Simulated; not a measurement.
## What moves the field gradients of Al2Si2H4O9?

Cell of run 1: a computed structure from the Materials Project (it need not be an observed phase).

Space group Cc (No. 9); a = 9.0497, b = 5.2327, c = 14.9032 Å, β = 99.21°.

```
site  Wyckoff  site symmetry       x       y       z
 Al1       4a              1  0.3328  0.0659  0.5020
 Al3       4a              1  0.6684  0.0689  0.5021
 Si5       4a              1  0.5644  0.2188  0.6885
 Si7       4a              1  0.2360  0.2338  0.6896
  H9       4a              1  0.4207  0.6769  0.5886
 H11       4a              1  0.1077  0.0791  0.8838
 H13       4a              1  0.7896  0.1027  0.8731
 H15       4a              1  0.4640  0.1172  0.8783
 O17       4a              1  0.1361  0.9980  0.7199
 O19       4a              1  0.6796  0.9959  0.7351
 O21       4a              1  0.4121  0.1956  0.7361
 O23       4a              1  0.5232  0.1812  0.5794
 O25       4a              1  0.7177  0.7622  0.5798
 O27       4a              1  0.3249  0.7645  0.5766
 O29       4a              1  0.1778  0.8715  0.4368
 O31       4a              1  0.7897  0.8720  0.4378
 O33       4a              1  0.4840  0.9568  0.4388
```

One atom of each set is listed; the run and its k-mesh use a cell of 34 atoms with edges of 5.23, 5.23, 14.90 Å.

All runs are DFT with the program (plane waves and PAW, scalar-relativistic unless spin–orbit coupling is named, Γ-centred meshes, Fermi–Dirac smearing where given) in this cell.

Run 1: PBE, atoms as given; 420 eV, 5×5×2 k-points, smearing 0.02 eV.
Run 2: r2SCAN, atoms as given; 500 eV, 5×5×2 k-points, smearing 0.02 eV.
Run 3: PBE, gradients read without the response of the cores, atoms as given; 420 eV, 5×5×2 k-points, smearing 0.02 eV.

| run | O27 V_zz (η) | O29 V_zz (η) | O31 V_zz (η) | O33 V_zz (η) |
| --- | --- | --- | --- | --- |
| 1 | 12.35 (0.51) | 13.06 (0.62) | 12.83 (0.63) | 12.63 (0.67) |
| 2 | 12.84 (0.49) | 13.39 (0.59) | 13.15 (0.59) | 12.93 (0.64) |
| 3 | ? | ? | ? | ? |

V_zz in 10²¹ V/m²; 4 of the 17 sets of like atoms are followed.

(1) Estimate the row of run 3.

Results:

(1) O27: 12.68 (0.51); O29: 13.43 (0.62); O31: 13.18 (0.62); O33: 12.98 (0.67). It lies nearest to run 2, from whose tensors on these sites it differs by 0.25 at most (largest principal value of the difference, on O31). Taken one at a time, the functional (r2SCAN with its higher cutoff) moves the tensors on these sites by up to 0.51 (largest principal value of the change, on O27), the response of the cores by 0.37 (O29).

In runs 1, 2, 3 the atoms aren't at the calculated equilibrium (largest force 0.27, 0.65, 0.27 eV/Å). The cell isn't the equilibrium one in run 2 (calculated pressure -5 GPa), and the entry's cell may itself be off.

Timing: 3 timed runs behind this (inputs of 34 atoms) took 45 s to 1.7 min of wall time each, on one thread of AMD EPYC 9R45 (Zen 5). Launch command: `dft run input.yaml --threads 1 --pin off --max-ram 2560MiB --backend cpu --events-out ev --progress --plain --runs-dir out`. The hosts were shared with other jobs. The program was a development build.
